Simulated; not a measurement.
# Structures of MnRh: which is lowest?

Plane-wave DFT with scalar-relativistic PAW potentials, cutoff 420 eV, Γ-centred meshes chosen by cell and gap, Gaussian smearing with energies taken to zero width. Every cell was relaxed (cell and atoms) in a run of its own, within the symmetry of its start. Functional: PBE.

Relaxed structures (starts from databases or built by putting these elements on another compound's sites):
A. P-6m2, 2 atoms in the computed cell, a = 2.800 Å, c = 4.151 Å; sites (symmetry × multiplicity) Mn -6m2 × 1, Rh -6m2 × 1; start: built
B. Pm-3m, 2 atoms in the computed cell, a = 3.032 Å; sites (symmetry × multiplicity) Mn m-3m × 1, Rh m-3m × 1; start: database
C. R-3m, 2 atoms in the computed cell, a = 2.769 Å, c = 12.501 Å; sites (symmetry × multiplicity) Mn -3m × 3, Rh -3m × 3; start: built

Task: Rank them by energy. Could pressure change the order?

Result:
```tsv
structure	group	E − E(lowest) (meV/atom)	V (Å³/atom)	gap on mesh (eV)
B	Pm-3m	0.0	13.94	0.00
C	R-3m	192	13.83	0.00
A	P-6m2	250	14.09	0.00
```

B is lowest, 192 meV/atom under C. The two lowest differ in volume by under 3 %, too little for a first-order estimate of what pressure does to that pair (other pairs aren't weighed here); with rigid cells even 3 % in favour of the higher one would need about 74 GPa. Other structures may lie lower than all of these, and vibrations aren't counted.

Only parallel moments were tried here. Magnetic cells started from one order each; another order can shift an energy by tens of meV per atom.

Cost: 3 timed runs behind this (PBE cell relaxation; inputs of 2 atoms) took 70 s to 14 min of wall time each, on 1 to 2 threads of various AMD EPYC, Arm Neoverse and Intel Xeon processors. Launch command of the longest: `dft run input.yaml --threads 1 --pin off --max-ram 2560MiB --backend cpu --events-out ev --progress --plain --runs-dir out`. The hosts were shared, so the times are rough. The program was a development build.
